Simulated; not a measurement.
Input and command of a calculation (plane waves; scalar-relativistic PAW potentials unless the input names others):

```yaml
crystal:
  lattice:
    - [1.6057051624, -2.5946308848, -2.8827850371]
    - [1.6057051624, -2.5946308848, 2.8827850371]
    - [-3.2114103248, -5.1892617696, 0.0]
  atoms:
    - { symbol: Ga, position: [0.5, 0.5, 0.5] }
    - { symbol: Ga, position: [0.0, 0.0, 0.0] }
    - { symbol: Sb, position: [0.0, 0.0, 0.5] }
    - { symbol: Sb, position: [0.5, 0.5, 0.0] }
basis:
  ecutwfc: 420
kpoints:
  mp_grid: { grid: [1, 1, 1] }
hamiltonian:
  xc: pbe
scf:
  occupations: { method: gaussian, width: 0.15 }
  max_iter: 60
output:
  forces: true
  eigenvalues: true
  stress: true
```

```bash
dft run input.yaml --threads 1 --pin off --max-ram 2560MiB --backend cpu --events-out ev --progress --plain --runs-dir out
```

Abridged log:
```
Basis set: ecut = 420 eV, 1867 PW (Γ), exchange–correlation on 60×60×90 points (8 copies of the dense FFT grid, shifted against one another)
Bands: 34, of which v1, the nominal top of the filled ones, is band 28 counted from 1 (27 counted from 0)
Symmetry: 8 space group operations
k-points: 1
SCF iter   1: F=—  HF=-20531.921271 eV  |F-HF|=—  |Δ(HF+E_count)|=         —  Δρ=3.18e-2  dr2=1.50e0  ethr=1.77e-3  ⟨swp⟩=5.0  Hψ=124  notcnv=0
SCF iter   2: F=—  HF=-20531.573876 eV  |F-HF|=—  |Δ(HF+E_count)|=   3.47e-1  Δρ=1.82e-2  dr2=4.23e-1  ethr=1.77e-3  ⟨swp⟩=2.0  Hψ=45  notcnv=0  defer=1
SCF iter   3: F=—  HF=-20531.554488 eV  |F-HF|=—  |Δ(HF+E_count)|=   1.94e-2  Δρ=1.13e-2  dr2=1.73e-1  ethr=7.56e-4  ⟨swp⟩=2.0  Hψ=50  notcnv=0  defer=1
SCF iter   4: F=—  HF=-20531.522882 eV  |F-HF|=—  |Δ(HF+E_count)|=   3.16e-2  Δρ=2.10e-3  dr2=5.64e-3  ethr=3.09e-4  ⟨swp⟩=2.0  Hψ=50  notcnv=0  defer=1
SCF iter   5: F=—  HF=-20531.527112 eV  |F-HF|=—  |Δ(HF+E_count)|=   4.23e-3  Δρ=6.30e-4  dr2=4.76e-4  ethr=1.01e-5  ⟨swp⟩=2.0  Hψ=42  notcnv=0
automatic band count: iteration 5 solves 33 bands in place of 34: the levels show a gap, and the empty bands left out lie too high to hold charge; the band table lists the bands solved (type scf.n_extra_bands for more)
SCF iter   6: F=—  HF=-20531.527706 eV  |F-HF|=—  |Δ(HF+E_count)|=   5.95e-4  Δρ=2.21e-4  dr2=6.90e-5  ethr=8.50e-7  ⟨swp⟩=2.0  Hψ=42  notcnv=0
SCF iter   7: F=—  HF=-20531.527705 eV  |F-HF|=—  |Δ(HF+E_count)|=   1.33e-6  Δρ=2.64e-5  dr2=6.04e-7  ethr=1.23e-7  ⟨swp⟩=3.0  Hψ=67  notcnv=0
SCF iter   8: F=—  HF=-20531.527706 eV  |F-HF|=—  |Δ(HF+E_count)|=   1.28e-6  Δρ=8.48e-6  dr2=1.02e-7  ethr=1.79e-10  ⟨swp⟩=7.0  Hψ=163  notcnv=0
SCF iter   9: F=-20531.527706 eV  HF=-20531.527706 eV  |F-HF|=1.32e-9  |Δ(HF+E_count)|=   5.89e-9  Δρ=1.98e-6  dr2=4.65e-9  ethr=1.79e-10  ⟨swp⟩=4.0  Hψ=102  notcnv=0
SCF 1 converged in 9 iterations: F = -20531.527706 eV  dr2 = 4.65e-9
SCF converged after 9 iterations
Free energy (F): -20531.527706 eV
Harris-Foulkes:  -20531.527706 eV  (|F-HF|=1.32e-9)
Internal energy: -20531.401318 eV  (E = F + TS)
E sigma→0 (E₀):  -20531.464512 eV
Entropy (-TS):   -0.126388 eV (-31.597 meV/atom)
Fermi energy:    8.335565 eV
--- Forces (eV/Å), atoms counted from 1 ---
  atom   1  Ga     0.00000000     0.00000000     0.00000000
  atom   2  Ga     0.00000000     0.00000000     0.00000000
  atom   3  Sb     0.00000000     0.00000000     0.00000000
  atom   4  Sb     0.00000000     0.00000000     0.00000000
--- Stress (GPa, compression-positive) ---
        0.009216     -17.629696       0.000000
      -17.629696       4.093381       0.000000
        0.000000       0.000000      51.953279
  P = ⅓ Tr σ = 18.6853 GPa (186.853 kbar)
```

Task: What should be changed?

Result: The fault is one k-point for a small cell (kpoints.mp_grid.grid: [8, 8, 6] → [1, 1, 1], the first being the value of the sound run). Setting it back cures it. The run converged all the same, with an energy at zero smearing 856 meV/atom above the reference's, pressure 18.69 GPa, largest force 0.000 eV/Å, gap on the mesh 0.18 eV, so convergence alone doesn't show that an input is right. A reference run from the same start on usual settings converged with pressure -0.03 GPa, largest force 0.000 eV/Å, no gap on the mesh.

The run took 0.81 s on 1 thread of Arm Neoverse V1 (shared host), peak memory 0.28 GiB.